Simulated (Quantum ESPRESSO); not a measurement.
# ZrO2 (Fm-3m) in Quantum ESPRESSO: equation of state, part 2 of 2

Quantum ESPRESSO 7.5.

**6. Single point, PBE, 11.21 Å³/atom**

File pw.in:

```
&CONTROL
  calculation = 'scf'
  prefix = 'pwscf'
  outdir = './tmp'
  pseudo_dir = './pseudo'
  tprnfor = .true.
  tstress = .true.
  disk_io = 'nowf'
/
&SYSTEM
  ibrav = 0
  nat = 3
  ntyp = 2
  ecutwfc = 55
  ecutrho = 440
  nbnd = 19
  occupations = 'smearing'
  smearing = 'fd'
  degauss = 0.00367493
/
&ELECTRONS
  conv_thr = 6d-10
  electron_maxstep = 120
  mixing_beta = 0.5
/
ATOMIC_SPECIES
Zr    91.2240 Zr_pbe_v1.uspp.F.UPF
O     15.9990 O.pbe-n-kjpaw_psl.0.1.UPF
CELL_PARAMETERS angstrom
   0.0000000000    2.5619279831    2.5619279831
   2.5619279831    0.0000000000    2.5619279831
   2.5619279831    2.5619279831    0.0000000000
ATOMIC_POSITIONS crystal
Zr     0.0000000000    0.0000000000    0.0000000000
O      0.7500000000    0.7500000000    0.7500000000
O      0.2500000000    0.2500000000    0.2500000000
K_POINTS automatic
9 9 9 0 0 0
```

Potentials or basis: SSSP 1.3 efficiency PBE.

Launch:

```
OMP_NUM_THREADS=1 pw.x -in pw.in > pw.out
```

pw.out:

```text
This program is part of the open-source Quantum ESPRESSO suite
     for quantum simulation of materials; please cite
         "P. Giannozzi et al., J. Phys.:Condens. Matter 21 395502 (2009);
         "P. Giannozzi et al., J. Phys.:Condens. Matter 29 465901 (2017);
         "P. Giannozzi et al., J. Chem. Phys. 152 154105 (2020);
     in publications or presentations arising from this work. More details at

     file O.pbe-n-kjpaw_psl.0.1.UPF: wavefunction(s)  2P renormalized
     Message from routine setup:
     using ibrav=0 with symmetry is DISCOURAGED, use correct ibrav instead

     G-vector sticks info
     --------------------
     sticks:   dense  smooth     PW     G-vecs:    dense   smooth      PW
     Sum        1417     703    211                35557    12387    2109

     Using Slab Decomposition

     bravais-lattice index     =            0
     lattice parameter (alat)  =       6.8467  a.u.
     unit-cell volume          =     226.9485 (a.u.)^3
     number of atoms/cell      =            3
     number of atomic types    =            2
     number of electrons       =        24.00
     number of Kohn-Sham states=           19
     kinetic-energy cutoff     =      55.0000  Ry
     charge density cutoff     =     440.0000  Ry
     scf convergence threshold =      6.0E-10
     mixing beta               =       0.5000
     number of iterations used =            8  plain     mixing
     Exchange-correlation= SLA  PW   PBX  PBC
                           (   1   4   3   4   0   0   0)

     celldm(1)=   6.846692  celldm(2)=   0.000000  celldm(3)=   0.000000
     celldm(4)=   0.000000  celldm(5)=   0.000000  celldm(6)=   0.000000

     crystal axes: (cart. coord. in units of alat)
               a(1) = (   0.000000   0.707107   0.707107 )
               a(2) = (   0.707107   0.000000   0.707107 )
               a(3) = (   0.707107   0.707107   0.000000 )

     reciprocal axes: (cart. coord. in units 2 pi/alat)
               b(1) = ( -0.707107  0.707107  0.707107 )
               b(2) = (  0.707107 -0.707107  0.707107 )
               b(3) = (  0.707107  0.707107 -0.707107 )

     PseudoPot. # 1 for Zr read from file:
     Zr_pbe_v1.uspp.F.UPF
     Pseudo is Ultrasoft + core correction, Zval = 12.0
     Generated by new atomic code, or converted to UPF format
     Using radial grid of  887 points,  6 beta functions with:
                l(1) =   0
                l(2) =   0
                l(3) =   1
                l(4) =   1
                l(5) =   2
                l(6) =   2
     Q(r) pseudized with  6 coefficients,  rinner =    1.200   1.200   1.200
                                                       1.200   1.200

     PseudoPot. # 2 for O  read from file:
     O.pbe-n-kjpaw_psl.0.1.UPF
     Pseudo is Projector augmented-wave + core cor, Zval =  6.0
     Generated using "atomic" code by A. Dal Corso  v.5.0.99 svn rev. 10869
     Shape of augmentation charge: BESSEL
     Using radial grid of 1095 points,  4 beta functions with:
                l(1) =   0
                l(2) =   0
                l(3) =   1
                l(4) =   1
     Q(r) pseudized with 0 coefficients

     atomic species   valence    mass     pseudopotential
     Zr               12.00    91.22400     Zr( 1.00)
     O                 6.00    15.99900     O ( 1.00)

     48 Sym. Ops., with inversion, found

   Cartesian axes

     site n.     atom                  positions (alat units)
         1        Zr     tau(   1) = (   0.0000000   0.0000000   0.0000000  )
         2        O      tau(   2) = (   1.0606602   1.0606602   1.0606602  )
         3        O      tau(   3) = (   0.3535534   0.3535534   0.3535534  )

     number of k points=    35  Fermi-Dirac smearing, width (Ry)=  0.0037
                       cart. coord. in units 2pi/alat
        k(    1) = (   0.0000000   0.0000000   0.0000000), wk =   0.0027435
        k(    2) = (   0.0785674   0.0785674  -0.0785674), wk =   0.0219479
        k(    3) = (   0.1571348   0.1571348  -0.1571348), wk =   0.0219479
        k(    4) = (   0.2357023   0.2357023  -0.2357023), wk =   0.0219479
        k(    5) = (   0.3142697   0.3142697  -0.3142697), wk =   0.0219479
        k(    6) = (   0.1571348   0.0000000  -0.0000000), wk =   0.0164609
[... 27 lines left out ...]
        k(   34) = (  -0.0000000  -0.4714045   0.6285394), wk =   0.0658436
        k(   35) = (  -0.0785674  -0.3928371   0.7071068), wk =   0.0658436

     Dense  grid:    35557 G-vectors     FFT dimensions: (  45,  45,  45)

     Smooth grid:    12387 G-vectors     FFT dimensions: (  36,  36,  36)

     Check: negative core charge=   -0.000002

     Initial potential from superposition of free atoms

     starting charge      23.9978, renormalised to      24.0000

     negative rho (up, down):  5.959E-02 0.000E+00
     Starting wfcs are   21 randomized atomic wfcs

     Self-consistent Calculation

     iteration #  1     ecut=    55.00 Ry     beta= 0.50
     Davidson diagonalization with overlap
     ethr =  1.00E-02,  avg # of iterations =  3.3

     negative rho (up, down):  6.195E-02 0.000E+00
[... 85 lines left out ...]
     iteration # 11     ecut=    55.00 Ry     beta= 0.50
     Davidson diagonalization with overlap
     ethr =  5.17E-12,  avg # of iterations =  2.0

     negative rho (up, down):  6.468E-02 0.000E+00

     End of self-consistent calculation

          k = 0.0000 0.0000 0.0000 (  1471 PWs)   bands (ev):

   -36.2513 -14.0683 -14.0683 -14.0683  -6.1631  -3.6766   6.8258   6.8258
     6.8258  11.4149  11.4149  11.4149  15.2416  15.2416  18.3711  21.0660
    21.0660  21.0660  26.1646

          k = 0.0786 0.0786-0.0786 (  1534 PWs)   bands (ev):
[... 199 lines left out ...]
   -36.1965 -14.5396 -14.4399 -14.2214  -4.5329  -4.4567   7.1725   7.5684
     9.3280   9.7357  10.6893  11.6002  16.2231  16.4072  18.0387  18.2418
    19.2277  23.8989  27.0928

     the Fermi energy is    13.5175 ev

!    total energy              =    -182.94012022 Ry
     estimated scf accuracy    <          5.2E-12 Ry
     smearing contrib. (-TS)   =      -0.00000000 Ry
     internal energy E=F+TS    =    -182.94012022 Ry

     The total energy is F=E-TS. E is the sum of the following terms:
     one-electron contribution =     -24.15572898 Ry
     hartree contribution      =      27.29954836 Ry
     xc contribution           =     -32.82609883 Ry
     ewald contribution        =    -134.23431674 Ry
     one-center paw contrib.   =     -19.02352404 Ry

     convergence has been achieved in  11 iterations

     negative rho (up, down):  6.468E-02 0.000E+00

     Forces acting on atoms (cartesian axes, Ry/au):

     atom    1 type  1   force =     0.00000000   -0.00000000   -0.00000000
     atom    2 type  2   force =    -0.00000000    0.00000000   -0.00000000
     atom    3 type  2   force =     0.00000000    0.00000000    0.00000000

     Total force =     0.000000     Total SCF correction =     0.000000

     Computing stress (Cartesian axis) and pressure

     negative rho (up, down):  6.468E-02 0.000E+00
          total   stress  (Ry/bohr**3)                   (kbar)     P=      -15.44
  -0.00010496  -0.00000000  -0.00000000          -15.44       -0.00       -0.00
  -0.00000000  -0.00010496  -0.00000000           -0.00      -15.44       -0.00
  -0.00000000   0.00000000  -0.00010496           -0.00        0.00      -15.44

=------------------------------------------------------------------------------=
   JOB DONE.
=------------------------------------------------------------------------------=
```

Hardware: 1 thread of Arm Neoverse V2, shared host.

What came out:

```yaml
Free_energy: -2489.0271 eV
Pressure: -1.5 GPa
Band_gap_on_the_k_mesh: 3.35 eV, indirect (least direct gap 3.83 eV)
```

Caveat: an odd mesh through Γ misses points on the zone boundary, where band edges often lie.

**7. Single point, PBE, 11.43 Å³/atom**

Edit pw.in of step 6 so:

```diff
@@ -29,5 +29,5 @@
 CELL_PARAMETERS angstrom
-   0.0000000000    2.5619279831    2.5619279831
-   2.5619279831    0.0000000000    2.5619279831
-   2.5619279831    2.5619279831    0.0000000000
+   0.0000000000    2.5785643453    2.5785643453
+   2.5785643453    0.0000000000    2.5785643453
+   2.5785643453    2.5785643453    0.0000000000
 ATOMIC_POSITIONS crystal
```

Launch:

```
OMP_NUM_THREADS=1 pw.x -in pw.in > pw.out
```

The run converged. Its results:

```
Free energy            : -2489.0127 eV
Pressure               : -5.8 GPa
Band gap on the k mesh : 3.30 eV, indirect (least direct gap 3.77 eV)
```

Caveat: an odd mesh through Γ misses points on the zone boundary, where band edges often lie.

**8. Single point, PBE, 11.65 Å³/atom**

Edit pw.in of step 7 so:

```diff
@@ -29,5 +29,5 @@
 CELL_PARAMETERS angstrom
-   0.0000000000    2.5785643453    2.5785643453
-   2.5785643453    0.0000000000    2.5785643453
-   2.5785643453    2.5785643453    0.0000000000
+   0.0000000000    2.5949887648    2.5949887648
+   2.5949887648    0.0000000000    2.5949887648
+   2.5949887648    2.5949887648    0.0000000000
 ATOMIC_POSITIONS crystal
```

Launch:

```
OMP_NUM_THREADS=1 pw.x -in pw.in > pw.out
```

Results (log left out):

```yaml
Free_energy: -2488.9815 eV
Pressure: -9.7 GPa
Band_gap_on_the_k_mesh: 3.24 eV, indirect (least direct gap 3.70 eV)
```

Caveat: an odd mesh through Γ misses points on the zone boundary, where band edges often lie.

**9. Equation of state, PBE**

Potentials or basis: SSSP 1.3 efficiency PBE.

This step only gathers the single runs of the series.

Results:

```yaml
Equilibrium_volume: 11.15 Å³/atom
Bulk_modulus: 236 GPa
Pressure_derivative_of_the_bulk_modulus: 4.2
```

Energy against volume, from the lowest point:
```
volume (Å³/atom)  energy (meV/atom)
          10.331              49.86
          10.551              25.54
          10.770               9.65
          10.990               1.39
          11.210               0.00
          11.430               4.80
          11.650              15.21
```
